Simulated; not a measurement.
## BaThO3 under changes of volume

One of the cells (18.343 Å³/atom); the others are scaled copies at fixed shape and fractional positions:

```
Th Ba O
1.0
     4.50967    0.00000    0.00000
     0.00000    4.50967    0.00000
     0.00000    0.00000    4.50967
Th Ba O
1 1 3
Cartesian
  2.2548 2.2548 2.2548
  0.0000 0.0000 0.0000
  2.2548 0.0000 2.2548
  0.0000 2.2548 2.2548
  2.2548 2.2548 0.0000
```

* Program: an electronic-structure code
* Functional: PBE
* Potentials or basis: built-in PAW
* Cutoff: 420 eV (not typed: the program's choice for these potentials)
* k mesh: 6 × 6 × 6
* Occupations: fermi-dirac, width 0.05 eV
* Spin: no spin polarisation

```csv
volume (Å³/atom),energy over the lowest point (meV/atom),pressure (GPa),gap on the mesh (eV)
17.264,95.57,16.3,2.77
17.623,?,?,?
17.983,37.81,9.7,3.00
18.343,19.26,6.8,3.09
18.702,6.80,4.2,3.19
19.062,0.00,1.9,3.22
```

What does the run at 17.623 Å³/atom give?

Energy over the lowest point 62.93 meV/atom; pressure 12.8 GPa; gap on the mesh 2.89 eV.

Worked out: A Birch-Murnaghan fit of order 3 (a polynomial in V^(-2/3)) to the other rows has its minimum at 19.36 Å³/atom, just outside them, with B0 = V·E''(V) = 115 GPa and B' = 3.6. It gives 63.10 meV/atom at 17.623 Å³/atom, against the run's 62.93, and -dE/dV = 12.8 GPa, against 12.8. A parabola through the other rows of the gap, of slope 5.82 eV per unit of ln V (its deformation potential) there, gives 2.90 eV, against the run's 2.89.

Energies are extrapolated to zero smearing.

Caveats: spin-orbit coupling is left out, which moves the levels of the heavy elements.

A mesh can miss the band edges.

Cost: 6 timed runs behind this (PBE single point; inputs of 5 atoms) took 2.7 to 4.6 s of wall time each (median 3.4 s), on 2 threads of Arm Neoverse V2. Launch command: `dft run input.yaml --threads 2 --pin off --max-ram 5120MiB --backend cpu --events-out ev --progress --plain --runs-dir out`. The hosts were shared, so the times are rough. The program was a development build.
